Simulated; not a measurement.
# TiSe (P6_3/mmc): reference runs

Reference runs on TiSe: the cell as given and a disturbed copy.

Program: an electronic-structure code. These are calculated values, not measurements. Logs are shortened: lines on timing, memory, paths and dates and some standing lists are left out, and cuts for length are marked.

## (1) Starting point

The structure is hexagonal, space group P6_3/mmc (No. 194). Conventional cell: a = 3.559 Å, b = 3.559 Å, c = 6.220 Å, α = 90.00°, β = 90.00°, γ = 120.00°. Se (site symmetry -6m2) is surrounded by 6 Ti at 2.58 Å. Ti (site symmetry -3m) is surrounded by 6 Se at 2.58 Å.

## (2) Single point, PBEsol

input.yaml

```yaml
crystal:
  lattice:
    - [3.559, 0.0, 0.0]
    - [-1.7795, 3.0821844121, 0.0]
    - [0.0, 0.0, 6.22]
  atoms:
    - { symbol: Se, position: [0.6666666667, 0.3333333333, 0.75] }
    - { symbol: Se, position: [0.3333333333, 0.6666666667, 0.25] }
    - { symbol: Ti, position: [0.0, 0.0, 0.5] }
    - { symbol: Ti, position: [0.0, 0.0, 0.0] }
kpoints:
  mp_grid: { grid: [9, 9, 5] }
scf:
  occupations: { method: fermi_dirac, width: 0.05 }
hamiltonian:
  xc: pbesol
  pseudopotentials: { kind: all_electron, lapw: { basis_error: 0.001 } }
output:
  forces: true
  stress: true
  eigenvalues: true
  populations: true
```

Potentials or basis: all-electron LAPW, scalar-relativistic.

The run is started by

```bash
> dft run input.yaml --threads 2 --pin off --max-ram 8192MiB --backend cpu --events-out ev --progress --plain --runs-dir out
```

The log of the run:

```text
Warning: RAYON_NUM_THREADS=2 ignored (pool sized by the plan → 2); use --threads N
Se: projections on atomic orbitals take those of the free atom 1s2 2s2 2p6 3s2 3p6 3d10 4s2 4p4, of charge +0.00 (hamiltonian.pseudopotentials.projection_atoms)
Ti: projections on atomic orbitals take those of the free atom 1s2 2s2 2p6 3s2 3p6 3d2 4s2, of charge +0.00 (hamiltonian.pseudopotentials.projection_atoms)
LAPW: plane waves up to 8.375 Å⁻¹, error target 1.0e-3 eV per atom; small_component_spin mean_spin; Ti in spheres of 1.302 Å, 12 of its electrons in bands, Dirac shells []; Se in spheres of 1.275 Å, 24 of its electrons in bands, Dirac shells [] (how accurate: hamiltonian.pseudopotentials.lapw.basis_error, Limitations)
Engine: dft, aarch64-unknown-linux-gnu
Pseudopotentials: kind: all_electron
Pseudopotential: Se, LAPW, valence charge 24, lapw/all_electron/scalar/gaussian/Se, Koelling and Harmon's equation, gaussian nucleus
Pseudopotential: Ti, LAPW, valence charge 12, lapw/all_electron/scalar/gaussian/Ti, Koelling and Harmon's equation, gaussian nucleus
Functional definition: PBEsol
  exchange = pbesol_x
  correlation = pbesol_c
Crystal: 4 atoms, lattice volume = 68.230 Å³
Basis set: ecut = 267.21943539327674 eV, 677 PW (Γ), exchange–correlation at level 2
Bands: 44, of which v1, the nominal top of the filled ones, is band 36 counted from 1 (35 counted from 0)
Symmetry: 24 space group operations
Space group: P63/mmc (ITA 194), of the structure as read, at distance tolerance 4.1e-5 Å
k-points: 36 of 405
Non-local potential: Se, projectors of the file, none
Non-local potential: Ti, projectors of the file, none
Initial density: superposition of atomic densities (chi_scale 0.1, normalization cell, long waves kept (reshape's long-wave potential 0.00 eV rms))
Initial wavefunctions: plane waves of lowest kinetic energy (no species holds an atomic orbital)
Functional: x = pbesol(κ = 0.804, μ = 0.12345679012345678), c = pbesol(β = 0.046)
iter 1 solved again at ethr=3.70e-4 eV; its pass at ethr=1.00e-1 eV (dr2=2.67e-1 eV) is discarded
SCF iter   1: F=—  HF=-178581.487155 eV  |F-HF|=—  |Δ(HF+E_count)|=         —  Δρ=1.80e-2  dr2=2.69e-1  ethr=3.70e-4  ⟨swp⟩=2.6  Hψ=10486  notcnv=0
preconditioner: auto → Kerker (q_TF=auto, 2.753 Å⁻¹)  [metal: Δε(μ)=0.010 eV  Ē_g=7.849 eV  σ=0.050 eV  W_gap=0.05  n_scr=22 (ndim 8)  ℏωp=20.1 eV  f_vac=0.000  D(μ)=3.88/eV (n_scr^D=36)]
SCF iter   2: F=—  HF=-178581.391230 eV  |F-HF|=—  |Δ(HF+E_count)|=   9.59e-2  Δρ=1.22e-2  dr2=1.49e-1  ethr=3.70e-4  ⟨swp⟩=2.2  Hψ=5082  notcnv=0
SCF iter   3: F=—  HF=-178581.366055 eV  |F-HF|=—  |Δ(HF+E_count)|=   2.52e-2  Δρ=8.28e-3  dr2=7.04e-2  ethr=2.07e-4  ⟨swp⟩=2.0  Hψ=5075  notcnv=0
SCF iter   4: F=—  HF=-178581.347921 eV  |F-HF|=—  |Δ(HF+E_count)|=   1.81e-2  Δρ=3.01e-3  dr2=1.10e-2  ethr=9.78e-5  ⟨swp⟩=2.0  Hψ=4848  notcnv=0
SCF iter   5: F=—  HF=-178581.344718 eV  |F-HF|=—  |Δ(HF+E_count)|=         —  Δρ=1.37e-3  dr2=1.85e-3  ethr=1.53e-5  ⟨swp⟩=2.0  Hψ=4830  notcnv=0
the basis was enlarged: its passes take 172.0 KiB over the memory plan, 2 of 2 planned eigensolver slots
SCF iter   6: F=—  HF=-178581.344561 eV  |F-HF|=—  |Δ(HF+E_count)|=   1.57e-4  Δρ=6.07e-4  dr2=2.59e-4  ethr=2.56e-6  ⟨swp⟩=2.0  Hψ=4829  notcnv=0
iter 7 solved again at ethr=3.11e-8 eV; its pass at ethr=3.60e-7 eV (dr2=2.24e-5 eV) is discarded
SCF iter   7: F=—  HF=-178581.344547 eV  |F-HF|=—  |Δ(HF+E_count)|=   1.35e-5  Δρ=1.83e-4  dr2=2.23e-5  ethr=3.11e-8  ⟨swp⟩=2.0  Hψ=8094  notcnv=0
SCF iter   8: F=—  HF=-178581.344556 eV  |F-HF|=—  |Δ(HF+E_count)|=   9.10e-6  Δρ=3.68e-5  dr2=1.54e-6  ethr=3.10e-8  ⟨swp⟩=2.8  Hψ=4901  notcnv=0
SCF iter   9: F=—  HF=-178581.344556 eV  |F-HF|=—  |Δ(HF+E_count)|=   2.99e-7  Δρ=1.72e-5  dr2=2.95e-7  ethr=2.13e-9  ⟨swp⟩=2.0  Hψ=4830  notcnv=0
SCF iter  10: F=-178581.344556 eV  HF=-178581.344556 eV  |F-HF|=5.32e-8  |Δ(HF+E_count)|=   5.75e-8  Δρ=6.90e-6  dr2=5.12e-8  ethr=4.09e-10  ⟨swp⟩=2.0  Hψ=4829  notcnv=0
SCF 1 converged in 10 iterations: F = -178581.344556 eV  dr2 = 5.12e-8
SCF converged after 10 iterations
Free energy (F): -178581.344556 eV
Harris-Foulkes:  -178581.344556 eV  (|F-HF|=5.32e-8)
Internal energy: -178581.310644 eV  (E = F + TS)
E sigma→0 (E₀):  -178581.327600 eV
Entropy (-TS):   -0.033912 eV (-8.478 meV/atom)
Fermi energy:    15.226926 eV
--- Per-component energies (eV) ---
  E_band       = -3250.752589
  E_kinetic    = 182140.256600
  E_xc         = -6949.613132
  E_electrostatic = -353771.954112  (all electrons and nuclei)
  E_smearing   = -0.033912  (= −TS)
  E_closure    = 0.000000  (closes the sum)
  E_atoms      = -178554.643796  (free atoms, spherical and without spin; not in F)
  Σ components = -178581.344556   (vs F -178581.344556, Δ=0.00e0)
  Basis errors (estimates in eV, not in F): energy 3.0e-4 per atom: plane waves 2.5e-4 (1.4e-4 summed), levels above the bands 7.0e-31, relativity 1.2e-8, radial functions 4.3e-5, core shells 5.3e-7; eigenvalues (radial functions only) 1.3e-6; not estimated: angular momenta, meshes, grids; target (lapw.basis_error) 1.0e-3; muffin-tin radii Ti 1.302 Å, Se 1.275 Å
--- Forces (eV/Å), atoms counted from 1 ---
  atom   1  Se     0.00000000     0.00000000     0.00000000
  atom   2  Se    -0.00000000    -0.00000000     0.00000000
  atom   3  Ti     0.00000000     0.00000000     0.00000000
  atom   4  Ti     0.00000000    -0.00000000     0.00000000
  max |Σ_I F_I| component: 5.26e-31 eV/Å
--- Stress (GPa, compression-positive) ---
       -3.962705       0.000000       0.000000
        0.000000      -3.962705       0.000000
        0.000000       0.000000       5.961176
  P = ⅓ Tr σ = -0.6547 GPa (-6.547 kbar)
--- Band table (eV; the first three rows and the last of 36) ---
  k-point 0: bands = ["-193.5780", "-193.5780", "-133.2483", "-133.2483", "-133.2417", "-133.2417", "-133.2417", "-133.2417", "-41.9110", "-41.8900", "-33.6916", "-33.6916", "-33.6912", "-33.6912", "-33.6829", "-33.6825", "-33.6801", "-33.6801", "-33.6799", "-33.6799", "-18.4098", "-18.3204", "-18.3204", "-18.2957", "-18.2957", "-18.1713", "-0.6314", "0.7765", "7.5806", "11.0116", "11.0116", "12.9102", "13.3211", "13.5640", "13.5640", "14.7677", "14.7677", "14.7944", "14.7944", "16.4058", "16.4058", "17.5800", "18.4751", "18.5540"]
  k-point 1: bands = ["-193.5780", "-193.5780", "-133.2483", "-133.2483", "-133.2417", "-133.2417", "-133.2417", "-133.2417", "-41.9090", "-41.8920", "-33.6916", "-33.6916", "-33.6913", "-33.6913", "-33.6829", "-33.6825", "-33.6801", "-33.6801", "-33.6799", "-33.6799", "-18.3874", "-18.3180", "-18.3180", "-18.2980", "-18.2980", "-18.1945", "-0.5232", "0.6034", "7.9573", "11.1447", "11.1447", "11.8070", "12.9715", "12.9715", "14.0616", "14.8683", "14.8683", "15.3672", "15.3672", "16.3854", "16.3854", "16.8694", "18.9133", "18.9133"]
  k-point 2: bands = ["-193.5780", "-193.5780", "-133.2483", "-133.2483", "-133.2417", "-133.2417", "-133.2417", "-133.2417", "-41.9038", "-41.8973", "-33.6915", "-33.6915", "-33.6914", "-33.6914", "-33.6828", "-33.6826", "-33.6800", "-33.6800", "-33.6800", "-33.6800", "-18.3285", "-18.3119", "-18.3119", "-18.3042", "-18.3042", "-18.2548", "-0.2209", "0.2024", "8.9572", "10.3287", "11.5377", "11.5377", "12.1677", "12.1677", "14.8853", "15.1452", "15.1452", "15.4873", "15.4873", "15.8372", "17.0400", "17.0400", "18.0959", "18.0959"]
  k-point 35: bands = ["-193.5780", "-193.5780", "-133.2483", "-133.2483", "-133.2417", "-133.2417", "-133.2417", "-133.2417", "-41.8957", "-41.8895", "-33.6920", "-33.6920", "-33.6913", "-33.6910", "-33.6817", "-33.6817", "-33.6789", "-33.6788", "-33.6788", "-33.6786", "-18.3785", "-18.3785", "-18.3667", "-18.3667", "-18.3001", "-18.2326", "1.0688", "1.0688", "8.9432", "8.9432", "9.2630", "9.8756", "10.5353", "10.5353", "14.9673", "14.9673", "15.8057", "16.2353", "16.5064", "16.5064", "16.9095", "16.9095", "18.9156", "18.9156"]
--- Löwdin populations: 4 sites ---
  site symbol       q [e]
     0     Se     34.2470
     1     Se     34.2470
     2     Ti     21.5908
     3     Ti     21.5908
  spilling = 0.002896 (of n_electrons = 112.000000)
```

populations.tsv:

```text
# site	symbol	l	j	q
# orbitals = lowdin
# n_electrons = 112.000000
# spilling = 0.002896
# projection_atom_Se: 1s2 2s2 2p6 3s2 3p6 3d10 4s2 4p4
# projection_atom_Ti: 1s2 2s2 2p6 3s2 3p6 3d2 4s2
0	Se	0_1S	-	1.999992
0	Se	0_2S	-	1.999603
0	Se	0_3S	-	1.991811
0	Se	0_4S	-	1.697528
0	Se	1_2P	-	5.999992
0	Se	1_3P	-	5.998240
0	Se	1_4P	-	4.560702
0	Se	2_3D	-	9.999096
1	Se	0_1S	-	1.999992
1	Se	0_2S	-	1.999603
1	Se	0_3S	-	1.991811
1	Se	0_4S	-	1.697528
1	Se	1_2P	-	5.999992
1	Se	1_3P	-	5.998240
1	Se	1_4P	-	4.560702
1	Se	2_3D	-	9.999096
2	Ti	0_1S	-	1.999985
2	Ti	0_2S	-	1.999130
2	Ti	0_3S	-	1.976259
2	Ti	0_4S	-	0.485223
2	Ti	1_2P	-	5.999987
2	Ti	1_3P	-	5.994848
2	Ti	2_3D	-	3.135415
3	Ti	0_1S	-	1.999985
3	Ti	0_2S	-	1.999130
3	Ti	0_3S	-	1.976259
3	Ti	0_4S	-	0.485223
3	Ti	1_2P	-	5.999987
3	Ti	1_3P	-	5.994848
3	Ti	2_3D	-	3.135415
```

Run time: 17 s. Hardware: 2 threads of Arm Neoverse V1, shared host; peak memory 0.46 GiB.

What came out:

* Free energy: -178581.3446 eV
* Pressure: -0.7 GPa
* Band gap on the k mesh: none (metal or under the smearing width)
* Loewdin charges: Se -0.25; Ti +0.41 e

Caveat: the atomic charges don't sum to the cell's charge.

## (3) Single point, PBEsol (atoms moved at random, drawn with an rms of 0.05 Å)

input.yaml

```yaml
crystal:
  lattice:
    - [3.559, 0.0, 0.0]
    - [-1.7795, 3.0821844121, 0.0]
    - [0.0, 0.0, 6.22]
  atoms:
    - { symbol: Se, position: [0.656519, 0.338641, 0.746998] }
    - { symbol: Se, position: [0.33367, 0.659905, 0.248084] }
    - { symbol: Ti, position: [-0.000985, -0.004712, 0.503616] }
    - { symbol: Ti, position: [-0.012692, 0.006095, -0.001275] }
kpoints:
  mp_grid: { grid: [9, 9, 5] }
scf:
  occupations: { method: fermi_dirac, width: 0.05 }
hamiltonian:
  xc: pbesol
  pseudopotentials: { kind: all_electron, lapw: { basis_error: 0.001 } }
output:
  forces: true
  stress: true
  eigenvalues: true
  populations: true
```

Potentials or basis: all-electron LAPW, scalar-relativistic.

The run is started by

```bash
> dft run input.yaml --threads 2 --pin off --max-ram 8192MiB --backend cpu --events-out ev --progress --plain --runs-dir out
```

The log of the run:

```text
Warning: RAYON_NUM_THREADS=2 ignored (pool sized by the plan → 2); use --threads N
Se: projections on atomic orbitals take those of the free atom 1s2 2s2 2p6 3s2 3p6 3d10 4s2 4p4, of charge +0.00 (hamiltonian.pseudopotentials.projection_atoms)
Ti: projections on atomic orbitals take those of the free atom 1s2 2s2 2p6 3s2 3p6 3d2 4s2, of charge +0.00 (hamiltonian.pseudopotentials.projection_atoms)
LAPW: plane waves up to 8.555 Å⁻¹, error target 1.0e-3 eV per atom; small_component_spin mean_spin; Ti in spheres of 1.273 Å, 12 of its electrons in bands, Dirac shells []; Se in spheres of 1.255 Å, 24 of its electrons in bands, Dirac shells [] (how accurate: hamiltonian.pseudopotentials.lapw.basis_error, Limitations)
[... 2 set-up lines as earlier in the session ...]
[... 64 lines left out ...]
  k-point 2: bands = ["-193.5976", "-193.5580", "-133.2690", "-133.2613", "-133.2606", "-133.2300", "-133.2218", "-133.2194", "-41.9028", "-41.8935", "-33.7124", "-33.7120", "-33.7028", "-33.7008", "-33.7001", "-33.6713", "-33.6712", "-33.6633", "-33.6587", "-33.6581", "-18.3309", "-18.3124", "-18.3070", "-18.3037", "-18.3006", "-18.2506", "-0.2240", "0.2042", "8.9548", "10.3259", "11.4888", "11.5698", "12.1301", "12.2115", "14.8761", "15.1328", "15.1641", "15.4625", "15.5108", "15.8520", "17.0008", "17.0831", "18.0375", "18.1529"]
  k-point 202: bands = ["-193.5976", "-193.5580", "-133.2690", "-133.2613", "-133.2606", "-133.2300", "-133.2218", "-133.2194", "-41.9005", "-41.8829", "-33.7126", "-33.7118", "-33.7023", "-33.6999", "-33.6988", "-33.6716", "-33.6711", "-33.6627", "-33.6579", "-33.6569", "-18.4041", "-18.3718", "-18.3618", "-18.3400", "-18.3186", "-18.1781", "0.7083", "0.9769", "8.3843", "9.0380", "10.0281", "10.6783", "10.7936", "11.1701", "13.9923", "14.9420", "15.7224", "16.2939", "16.4836", "16.5323", "17.0226", "17.5403", "18.0540", "18.4996"]
--- Löwdin populations: 4 sites ---
  site symbol       q [e]
     0     Se     34.2364
     1     Se     34.2557
     2     Ti     21.5930
     3     Ti     21.5902
  spilling = 0.002899 (of n_electrons = 112.000000)
```

populations.tsv:

```text
# site	symbol	l	j	q
# orbitals = lowdin
# n_electrons = 112.000000
# spilling = 0.002899
# projection_atom_Se: 1s2 2s2 2p6 3s2 3p6 3d10 4s2 4p4
# projection_atom_Ti: 1s2 2s2 2p6 3s2 3p6 3d2 4s2
0	Se	0_1S	-	1.999991
0	Se	0_2S	-	1.999593
0	Se	0_3S	-	1.991613
0	Se	0_4S	-	1.693357
0	Se	1_2P	-	5.999992
0	Se	1_3P	-	5.998196
0	Se	1_4P	-	4.554620
0	Se	2_3D	-	9.999072
1	Se	0_1S	-	1.999992
1	Se	0_2S	-	1.999610
1	Se	0_3S	-	1.991963
1	Se	0_4S	-	1.701318
1	Se	1_2P	-	5.999992
1	Se	1_3P	-	5.998276
1	Se	1_4P	-	4.565476
1	Se	2_3D	-	9.999115
2	Ti	0_1S	-	1.999985
2	Ti	0_2S	-	1.999124
2	Ti	0_3S	-	1.976091
2	Ti	0_4S	-	0.485148
2	Ti	1_2P	-	5.999987
2	Ti	1_3P	-	5.994756
2	Ti	2_3D	-	3.137864
3	Ti	0_1S	-	1.999985
3	Ti	0_2S	-	1.999132
3	Ti	0_3S	-	1.976299
3	Ti	0_4S	-	0.485475
3	Ti	1_2P	-	5.999987
3	Ti	1_3P	-	5.994824
3	Ti	2_3D	-	3.134463
```

Run time: 3.3 min. Hardware: 2 threads of Arm Neoverse V1, shared host; peak memory 1.2 GiB.

What came out:

- Free energy: -178581.3149 eV
- Pressure: -0.4 GPa
- Largest force: 0.461 eV/Å
- Band gap on the k mesh: none (metal or under the smearing width)
- Loewdin charges: Se -0.24, -0.26; Ti +0.41 e

Forces on the atoms (eV/Å):
```
Se   0.221 -0.150  0.210
Se  -0.306  0.184  0.113
Ti  -0.250  0.145 -0.359
Ti   0.335 -0.179  0.036
```

Stress tensor (GPa, compression positive):
```
-4.34  0.92  0.10
 0.92 -3.18 -0.06
 0.10 -0.06  6.19
```

Caveat: the atomic charges don't sum to the cell's charge.
